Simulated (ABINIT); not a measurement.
TeRh:

```
CELL_PARAMETERS angstrom
3.99000 0.00000 0.00000
-1.99500 3.45544 0.00000
0.00000 0.00000 5.66000
ATOMIC_POSITIONS crystal
Te 0.66667 0.33333 0.75000
Te 0.33333 0.66667 0.25000
Rh 0.00000 0.00000 0.50000
Rh 0.00000 0.00000 0.00000
```

| Property | Result |
| --- | --- |
| Program | ABINIT 10.8.3 (patched build) |
| Task | single point |
| Functional | PBE |
| Potentials or basis | JTH PAW PBE v2.0 |
| Cutoff | 435 eV |
| k mesh | 8 × 8 × 5 |
| Occupations | fermi-dirac, width 0.05 eV |
| Spin | no spin polarisation |

On this cell: pressure 7.7 GPa; largest force under 0.003 eV/Å; band gap on the k mesh none (metal or under the smearing width).

The same run follows on a disturbed copy (atoms moved at random, drawn with an rms of 0.05 Å):

```xyz
4
Lattice="3.9900 0.0000 0.0000 -1.9950 3.4554 0.0000 0.0000 0.0000 5.6600" Properties=species:S:1:pos:R:3 pbc="T T T"
Te    2.0229    1.1479    4.2394
Te   -0.0010    2.2737    1.4381
Rh    0.0068    0.0008    2.8023
Rh    0.0011   -0.0527   -0.0126
```

**Question.** What does the disturbed cell give?

**Answer.** The energy (extrapolated to zero smearing) moves by +3.8 meV/atom; pressure 7.8 GPa; largest force 0.338 eV/Å; band gap on the k mesh none (metal or under the smearing width).

Forces on the atoms (eV/Å):
```
Te  -0.205 -0.212  0.007
Te   0.094  0.119 -0.302
Rh   0.047 -0.062  0.264
Rh   0.064  0.154  0.030
```

Stress tensor (GPa, compression positive):
```
 7.76 -0.47 -0.03
-0.47  8.88  0.03
-0.03  0.03  6.76
```

Of two timed runs behind this (PBE single point; inputs of 4 atoms), the shorter needed 50 s of wall time and the longer 5.1 min, on one thread of Arm Neoverse V2. Launch command: `abinit run.abi > log 2>&1`. The hosts were shared with other jobs.
